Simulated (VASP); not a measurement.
# HfO2 (Fm-3m) in VASP: notebook

One crystal, HfO2, is run at these levels: PBE; tasks: single point.

Everything below comes from runs of VASP 6.6.1. Logs are shortened: lines on timing, memory, paths and dates and some standing lists are left out, and cuts for length are marked.

**1. The structure**

It takes space group Fm-3m (No. 225, cubic). The conventional cell has a = 5.115 Å, b = 5.115 Å, c = 5.115 Å, α = 90.00°, β = 90.00°, γ = 90.00°. Hf (site symmetry m-3m) is surrounded by 8 O at 2.21 Å. Around O (site symmetry -43m) lie 4 Hf at 2.21 Å.

Measurements of this composition are mostly on another form, of space group No. 14.

**2. Single point, PBE**

File INCAR:

```
ADDGRID  = False        
ALGO     = Normal         # electronic algorithm
EDIFF    = 1E-6           # SCF threshold, eV
ENCUT    = 400            # plane-wave cutoff, eV
GGA      = PE             # functional
ISIF     = 2              # what is computed and relaxed
ISMEAR   = 0              # smearing method
LASPH    = True           # aspherical terms in the spheres
LCHARG   = False          # write CHGCAR
LREAL    = False          # projectors in reciprocal space
LWAVE    = False          # write WAVECAR
NELM     = 100            # most SCF steps
PREC     = Accurate       # precision mode
SIGMA    = 0.05           # smearing width, eV
```

File KPOINTS:

```
k-points
0
Gamma
  5 5 5
```

File POSCAR:

```
HfO2
1.0
    0.0000000000      2.5575000000      2.5575000000
    2.5575000000      0.0000000000      2.5575000000
    2.5575000000      2.5575000000      0.0000000000
Hf O
1 2
Direct
    0.0043290000      0.0365390000     -0.0536760000
    0.7378460000      0.7681010000      0.7539370000
    0.2618940000      0.2143190000      0.2323620000
```

Potentials or basis: VASP PAW PBE potentials, release 64 (Hf_pv, O).

Run with:

```console
$ cat potpaw_PBE.64/Hf_pv/POTCAR potpaw_PBE.64/O/POTCAR > POTCAR
$ mpirun -np 1 vasp_std > vasp.out
```

OUTCAR:

```text
EDIFF = 1E-6
   ENCUT = 400
   GGA = PE
   ISIF = 2
   ISMEAR = 0
   LASPH = True
   LREAL = False
   NELM = 100
   PREC = Accurate

 Found     63 irreducible k-points:

 Following reciprocal coordinates:
            Coordinates               Weight
  0.000000  0.000000  0.000000      1.000000
  0.200000  0.000000  0.000000      2.000000
  0.000000  0.200000  0.000000      2.000000
  0.000000  0.000000  0.200000      2.000000
  0.200000  0.200000  0.200000      2.000000
  0.400000  0.000000  0.000000      2.000000
   k-points           NKPTS =     63   k-points in BZ     NKDIM =     63   number of bands    NBANDS=     15
   number of dos      NEDOS =    301   number of ions     NIONS =      3
   total plane-waves  NPLWV =  13824
   dimension x,y,z NGX =    24 NGY =   24 NGZ =   24
   dimension x,y,z NGXF=    48 NGYF=   48 NGZF=   48
   ions per type =               1   2
   NGX,Y,Z   is equivalent  to a cutoff of  11.03, 11.03, 11.03 a.u.
   NGXF,Y,Z  is equivalent  to a cutoff of  22.06, 22.06, 22.06 a.u.
 SYSTEM =  unknown system
   PREC   = accura    normal or accurate (medium, high low for compatibility)
   ISTART =      0    job   : 0-new  1-cont  2-samecut
   ICHARG =      2    charge: 1-file 2-atom 10-const
   ISPIN  =      1    spin polarized calculation?
   LNONCOLLINEAR =      F non collinear calculations
   LSORBIT =      F    spin-orbit coupling
   LASPH  =      T    aspherical Exc in radial PAW
   ENCUT  =  400.0 eV  29.40 Ry    5.42 a.u.   5.90  5.90  5.90*2*pi/ulx,y,z
   NELM   =    100;   NELMIN=  2; NELMDL= -5     # of ELM steps
   EDIFF  = 0.1E-05   stopping-criterion for ELM
   LREAL  =      F    real-space projection
   EDIFFG = 0.1E-04   stopping-criterion for IOM
   NSW    =      0    number of steps for IOM
   IBRION =     -1    ionic relax: 0-MD 1-quasi-New 2-CG
   NFREE  =      0    steps in history (QN), initial steepest desc. (CG)
   ISIF   =      2    stress and relaxation
   ISYM   =      2    0-nonsym 1-usesym 2-fastsym
   POTIM  = 0.5000    time-step for ionic-motion
   TEBEG  =    0.0;   TEEND  =   0.0 temperature during run
   PSTRESS=    0.0 pullay stress
   NELECT =      22.0000    total number of electrons
   NUPDOWN=      -1.0000    fix difference up-down
   EMIN   =  10.00;   EMAX   =-10.00  energy-range for DOS
   EFERMI =   0.00;   METHOD = LEGACY
   ISMEAR =     0;   SIGMA  =   0.05  broadening in eV -4-tet -1-fermi 0-gaus
   EFERMI_NEDOS =   21; number of points for ismear=-14 and -15
   IALGO  =     38    algorithm
   IMIX   =      4    mixing-type and parameters
     AMIX     =   0.40;   BMIX     =  1.00
     AMIX_MAG =   1.60;   BMIX_MAG =  1.00
  volume/ion in A,a.u.               =      11.15        75.26
  Fermi-wavevector in a.u.,A,eV,Ry     =   1.423607  2.690227 27.574337  2.026657
  Thomas-Fermi vector in A             =   2.544186
   LORBIT       =      0    0 simple, 1 ext, 2 COOP (PROOUT), +10 PAW based schemes
   GGA     = PE    functional components
   LHFCALC =     F    Hartree Fock is set to
   AEXX    =    0.0000 exact exchange contribution
   IVDW    =     0    specifies the selected vdW correction
   LEPSILON=     F    determine dielectric tensor
   LRPA    =     F    only Hartree local field effects (RPA)
 non-spin polarized calculation
 Gauss-broadening in eV      SIGMA  =   0.05
  energy-cutoff  :      400.00
  volume of cell :       33.46
 maximum number of plane-waves:       620
   NGX = 11   NGY = 11   NGZ = 11

 number of electron      22.0000001 magnetization

 Free energy of the ion-electron system (eV)
  ---------------------------------------------------
  ext. energy  EPLUGINS =         0.00000000
  ---------------------------------------------------
  free energy    TOTEN  =       -30.06618430 eV

  energy without entropy =      -30.06618430  energy(sigma->0) =      -30.06618430

 E-fermi :   4.3970     XC(G=0): -11.6862

 val. band max:        4.0739900418   @ k =   0.2000  -0.4000  -0.4000
 cond. band min:       7.9498303676   @ k =   0.0000   0.0000   0.0000
 fundamental gap:      3.8758403258
 Fermi energy:         4.3970080479

 k-point     1 :       0.0000    0.0000    0.0000
  band No.  band energies     occupation
      1     -25.7447      2.00000
      2     -25.6954      2.00000
      3     -25.6674      2.00000
      4     -14.5761      2.00000
      5     -11.6777      2.00000
      6      -1.3333      2.00000
      7      -1.1929      2.00000
      8      -0.7828      2.00000
      9       3.1955      2.00000
     10       3.2187      2.00000
     11       3.5368      2.00000
     12       7.9498      0.00000
     13       8.3151      0.00000
     14       9.4843      0.00000
     15      13.4090      0.00000

 k-point     2 :       0.2000    0.0000    0.0000
  band No.  band energies     occupation
      1     -25.8318      2.00000
      2     -25.7584      2.00000
      3     -25.6981      2.00000
      4     -14.0810      2.00000
      5     -12.0251      2.00000
      6      -0.8601      2.00000
      7      -0.7910      2.00000
      8      -0.0005      2.00000
      9       2.2407      2.00000
     10       2.7900      2.00000
     11       2.8648      2.00000
     12       8.3986      0.00000
     13       8.8234      0.00000
     14      10.4705      0.00000
     15      12.6756      0.00000

 k-point     3 :       0.0000    0.2000    0.0000
  band No.  band energies     occupation
      1     -25.8651      2.00000
      2     -25.7163      2.00000
      3     -25.6835      2.00000
      4     -14.1930      2.00000
      5     -11.9474      2.00000
      6      -1.0115      2.00000
      7      -0.9974      2.00000
      8      -0.0145      2.00000
      9       2.4427      2.00000
     10       2.7954      2.00000
     11       3.0641      2.00000
     12       8.4585      0.00000
     13       8.5799      0.00000
     14      10.9582      0.00000
     15      12.1720      0.00000

 k-point     4 :       0.0000    0.0000    0.2000
  band No.  band energies     occupation
      1     -25.8564      2.00000
      2     -25.7333      2.00000
      3     -25.6851      2.00000
      4     -14.1442      2.00000
      5     -11.9830      2.00000
      6      -0.9525      2.00000
      7      -0.8729      2.00000
      8      -0.0448      2.00000
      9       2.4627      2.00000
     10       2.7342      2.00000
     11       2.9253      2.00000
     12       8.5315      0.00000
     13       8.5721      0.00000
     14      10.6988      0.00000
     15      12.5567      0.00000

 k-point     5 :       0.2000    0.2000    0.2000
  band No.  band energies     occupation
      1     -25.8312      2.00000
      2     -25.7584      2.00000
      3     -25.7079      2.00000
      4     -14.0433      2.00000
      5     -12.0399      2.00000
      6      -0.8474      2.00000
      7      -0.7080      2.00000
      8       0.0340      2.00000
      9       2.1636      2.00000
     10       2.7233      2.00000
     11       2.8324      2.00000
     12       8.5041      0.00000
     13       8.8357      0.00000
     14      10.3327      0.00000
     15      12.6981      0.00000

 k-point     6 :       0.4000    0.0000    0.0000
  band No.  band energies     occupation
      1     -26.0539      2.00000
      2     -25.7850      2.00000
      3     -25.7268      2.00000
      4     -13.3141      2.00000
      5     -12.4255      2.00000
      6      -0.3086      2.00000
      7       0.0303      2.00000
      8       1.0532      2.00000
      9       1.3355      2.00000
     10       1.9866      2.00000
     11       2.3545      2.00000
     12       8.5072      0.00000
     13       8.9452      0.00000
     14      10.5226      0.00000
     15      12.7161      0.00000

 [... further k-points ...]

------------------------ aborting loop because EDIFF is reached ----------------------------------------

  FORCE on cell =-STRESS in cart. coord.  units (eV):
  Direction    XX          YY          ZZ          XY          YZ          ZX
  --------------------------------------------------------------------------------------
  -------------------------------------------------------------------------------------
  Total       -1.2218000     -1.8721091     -1.7601880      0.4574580      0.6709840     -0.0862835
  in kB      -58.5104956    -89.6529972    -84.2932332     21.9070999     32.1325949     -4.1320109
  external PRESSURE =     -77.4855753 kB  Pullay stress =       0.0000000 kB

 VOLUME and BASIS-vectors are now :
 -----------------------------------------------------------------------------
  energy-cutoff  :      400.00
  volume of cell :       33.46
      direct lattice vectors                 reciprocal lattice vectors
     0.000000000  2.557500000  2.557500000    -0.195503421  0.195503421  0.195503421
     2.557500000  0.000000000  2.557500000     0.195503421 -0.195503421  0.195503421
     2.557500000  2.557500000  0.000000000     0.195503421  0.195503421 -0.195503421

 POSITION                                       TOTAL-FORCE (eV/Angst)
 -----------------------------------------------------------------------------------
      2.51367      2.43130      0.10452         0.160520      0.109709     -0.261879
      3.89261      3.81524      3.85146        -1.622905     -0.102791     -0.537094
      1.14239      1.26406      1.21791         1.462386     -0.006919      0.798973
 -----------------------------------------------------------------------------------
    total drift:                                0.000457      0.000319     -0.000273

  FREE ENERGIE OF THE ION-ELECTRON SYSTEM (eV)
  ---------------------------------------------------
  free  energy   TOTEN  =       -30.0661843020 eV

  energy  without entropy=      -30.0661843020  energy(sigma->0) =      -30.06618430
```

Run time: 31 s. Hardware: 1 thread of AMD EPYC 7R43 (Zen 3), shared host; peak memory 0.11 GiB.

The run converged, but some of its settings lie outside the range that counts as converged, so its numbers aren't taken as properties of the crystal.

What came out:

```yaml
Free_energy: -30.0662 eV
Largest_force: 1.713 eV/Å
Band_gap_on_the_k_mesh: 3.88 eV, indirect (least direct gap 3.94 eV)
```

Caveat: the k mesh is coarse (spacing up to 0.43 Å⁻¹), so the values aren't converged; the cutoff is under 1.25 times the usual one of these potentials, so pressure, stress and relaxed cells hold a basis-set (Pulay) error; spin-orbit coupling is left out, which moves the levels of the heavy elements; an odd mesh through Γ misses points on the zone boundary, where band edges often lie.

**3. Single point, PBE**

INCAR, as its differences from that of step 2:

```diff
@@ -1,4 +1,4 @@
-ADDGRID  = False        
+ADDGRID  = True         
 ALGO     = Normal         # electronic algorithm
-EDIFF    = 1E-6           # SCF threshold, eV
+EDIFF    = 1E-7           # SCF threshold, eV
 ENCUT    = 400            # plane-wave cutoff, eV
```

KPOINTS is that of step 2.

File POSCAR:

```
HfO2
1.0
    0.0000000000      2.5575000000      2.5575000000
    2.5575000000      0.0000000000      2.5575000000
    2.5575000000      2.5575000000      0.0000000000
Hf O
1 2
Direct
    0.0000000000      0.0000000000      0.0000000000
    0.7500000000      0.7500000000      0.7500000000
    0.2500000000      0.2500000000      0.2500000000
```

Potentials or basis: VASP PAW PBE potentials, release 64 (Hf_pv, O).

Run with:

```console
$ cat potpaw_PBE.64/Hf_pv/POTCAR potpaw_PBE.64/O/POTCAR > POTCAR
$ mpirun -np 1 vasp_std > vasp.out
```

OUTCAR:

```text
EDIFF = 1E-7
   ENCUT = 400
   GGA = PE
   ISIF = 2
   ISMEAR = 0
   LASPH = True
   LREAL = False
   NELM = 100
   PREC = Accurate

 Found     10 irreducible k-points:

 Following reciprocal coordinates:
            Coordinates               Weight
  0.000000  0.000000  0.000000      1.000000
  0.200000  0.000000  0.000000      8.000000
  0.400000  0.000000  0.000000      8.000000
[... 188 lines left out ...]

  FORCE on cell =-STRESS in cart. coord.  units (eV):
  Direction    XX          YY          ZZ          XY          YZ          ZX
  --------------------------------------------------------------------------------------
  -------------------------------------------------------------------------------------
  Total       -2.4674811     -2.4674811     -2.4674811      0.0000000      0.0000000     -0.0000000
  in kB     -118.1646275   -118.1646275   -118.1646275      0.0000000      0.0000000     -0.0000000
  external PRESSURE =    -118.1646275 kB  Pullay stress =       0.0000000 kB

 VOLUME and BASIS-vectors are now :
 -----------------------------------------------------------------------------
  energy-cutoff  :      400.00
  volume of cell :       33.46
      direct lattice vectors                 reciprocal lattice vectors
     0.000000000  2.557500000  2.557500000    -0.195503421  0.195503421  0.195503421
     2.557500000  0.000000000  2.557500000     0.195503421 -0.195503421  0.195503421
     2.557500000  2.557500000  0.000000000     0.195503421  0.195503421 -0.195503421

 POSITION                                       TOTAL-FORCE (eV/Angst)
 -----------------------------------------------------------------------------------
      0.00000      0.00000      0.00000        -0.000000      0.000000     -0.000000
      3.83625      3.83625      3.83625        -0.000000     -0.000000     -0.000000
      1.27875      1.27875      1.27875         0.000000      0.000000      0.000000
 -----------------------------------------------------------------------------------
    total drift:                               -0.000000      0.000000      0.000000

  FREE ENERGIE OF THE ION-ELECTRON SYSTEM (eV)
  ---------------------------------------------------
  free  energy   TOTEN  =       -30.2737948646 eV

  energy  without entropy=      -30.2737948646  energy(sigma->0) =      -30.27379486
```

stdout:

```text
POSCAR found type information on POSCAR HfO
 POSCAR found :  2 types and       3 ions
 scaLAPACK will be used
 LDA part: xc-table for (Slater+PW92), standard interpolation
 POSCAR, INCAR and KPOINTS ok, starting setup
 FFT: planning ... GRIDC
 FFT: planning ... GRID_SOFT
 FFT: planning ... GRID
 WAVECAR not read
 entering main loop
```

Run time: 13 s. Hardware: 1 thread of AMD EPYC 7R43 (Zen 3), shared host; peak memory 0.16 GiB.

The run converged, but some of its settings lie outside the range that counts as converged, so its numbers aren't taken as properties of the crystal.

What came out:

```yaml
Free_energy: -30.2738 eV
Band_gap_on_the_k_mesh: 4.01 eV, indirect (least direct gap 4.34 eV)
```

Caveat: the k mesh is coarse (spacing up to 0.43 Å⁻¹), so the values aren't converged; the cutoff is under 1.25 times the usual one of these potentials, so pressure, stress and relaxed cells hold a basis-set (Pulay) error; spin-orbit coupling is left out, which moves the levels of the heavy elements; an odd mesh through Γ misses points on the zone boundary, where band edges often lie.

**4. Single point, PBE**

INCAR is that of step 3.

KPOINTS is that of step 3.

File POSCAR:

```
HfO2
1.0
    0.0000000000      2.5575000000      2.5575000000
    2.5575000000      0.0000000000      2.5575000000
    2.5575000000      2.5575000000      0.0000000000
Hf O
1 2
Direct
    0.0043290000      0.0365390000     -0.0536760000
    0.7378460000      0.7681010000      0.7539370000
    0.2618940000      0.2143190000      0.2323620000
```

Run with:

```console
$ cat potpaw_PBE.64/Hf_pv/POTCAR potpaw_PBE.64/O/POTCAR > POTCAR
$ mpirun -np 1 vasp_std > vasp.out
```

It took 48 s on 1 thread of AMD EPYC 7R43 (Zen 3), shared host; peak memory 0.17 GiB.

These settings aren't checked as converged: the numbers below hold their error.

What came out:

* Free energy: -30.0662 eV
* Largest force: 1.712 eV/Å
* Band gap on the k mesh: 3.88 eV, indirect (least direct gap 3.94 eV)

Caveat: the k mesh is coarse (spacing up to 0.43 Å⁻¹), so the values aren't converged; the cutoff is under 1.25 times the usual one of these potentials, so pressure, stress and relaxed cells hold a basis-set (Pulay) error; spin-orbit coupling is left out, which moves the levels of the heavy elements; an odd mesh through Γ misses points on the zone boundary, where band edges often lie.

**5. Single point, PBE**

INCAR, as its differences from that of step 4:

```diff
@@ -1,2 +1,2 @@
-ADDGRID  = True         
+ADDGRID  = False        
 ALGO     = Normal         # electronic algorithm
@@ -7,3 +7,3 @@
 ISMEAR   = 0              # smearing method
-LASPH    = True           # aspherical terms in the spheres
+LASPH    = False          # aspherical terms in the spheres
 LCHARG   = False          # write CHGCAR
```

KPOINTS is that of step 4.

File POSCAR:

```
HfO2
1.0
    0.0000000000      2.5575000000      2.5575000000
    2.5575000000      0.0000000000      2.5575000000
    2.5575000000      2.5575000000      0.0000000000
Hf O
1 2
Direct
    0.0000000000      0.0000000000      0.0000000000
    0.7500000000      0.7500000000      0.7500000000
    0.2500000000      0.2500000000      0.2500000000
```

Run with:

```console
$ cat potpaw_PBE.64/Hf_pv/POTCAR potpaw_PBE.64/O/POTCAR > POTCAR
$ mpirun -np 1 vasp_std > vasp.out
```

It took 8.7 s on 1 thread of AMD EPYC 7R43 (Zen 3), shared host; peak memory 0.1 GiB.

The run converged, but some of its settings lie outside the range that counts as converged, so its numbers aren't taken as properties of the crystal.

What came out:

```yaml
Free_energy: -30.2738 eV
Band_gap_on_the_k_mesh: 4.01 eV, indirect (least direct gap 4.34 eV)
```

Caveat: the k mesh is coarse (spacing up to 0.43 Å⁻¹), so the values aren't converged; the cutoff is under 1.25 times the usual one of these potentials, so pressure, stress and relaxed cells hold a basis-set (Pulay) error; spin-orbit coupling is left out, which moves the levels of the heavy elements; an odd mesh through Γ misses points on the zone boundary, where band edges often lie.

**6. Single point, PBE**

INCAR is that of step 5.

KPOINTS is that of step 5.

File POSCAR:

```
HfO2
1.0
    0.0000000000      2.5575000000      2.5575000000
    2.5575000000      0.0000000000      2.5575000000
    2.5575000000      2.5575000000      0.0000000000
Hf O
1 2
Direct
    0.0043290000      0.0365390000     -0.0536760000
    0.7378460000      0.7681010000      0.7539370000
    0.2618940000      0.2143190000      0.2323620000
```

Potentials or basis: VASP PAW PBE potentials, release 64 (Hf_pv, O).

Run with:

```console
$ cat potpaw_PBE.64/Hf_pv/POTCAR potpaw_PBE.64/O/POTCAR > POTCAR
$ mpirun -np 1 vasp_std > vasp.out
```

It took 45 s on 1 thread of AMD EPYC 7R43 (Zen 3), shared host; peak memory 0.11 GiB.

The run converged, but some of its settings lie outside the range that counts as converged, so its numbers aren't taken as properties of the crystal.

Results:

```
Free energy            : -30.0660 eV
Largest force          : 1.714 eV/Å
Band gap on the k mesh : 3.88 eV, indirect (least direct gap 3.94 eV)
```

Caveat: the k mesh is coarse (spacing up to 0.43 Å⁻¹), so the values aren't converged; the cutoff is under 1.25 times the usual one of these potentials, so pressure, stress and relaxed cells hold a basis-set (Pulay) error; spin-orbit coupling is left out, which moves the levels of the heavy elements; an odd mesh through Γ misses points on the zone boundary, where band edges often lie.

**7. The reference run**

An earlier run on the cell as given: functional PBE; potentials or basis VASP PAW PBE potentials, release 64 (Hf_pv, O); cutoff 520 eV; k mesh 9 × 9 × 9; occupations fermi-dirac, width 0.05 eV; no spin polarisation.

* Pressure: -6.0 GPa
* Band gap on the k mesh: 3.84 eV, indirect (least direct gap 3.95 eV)
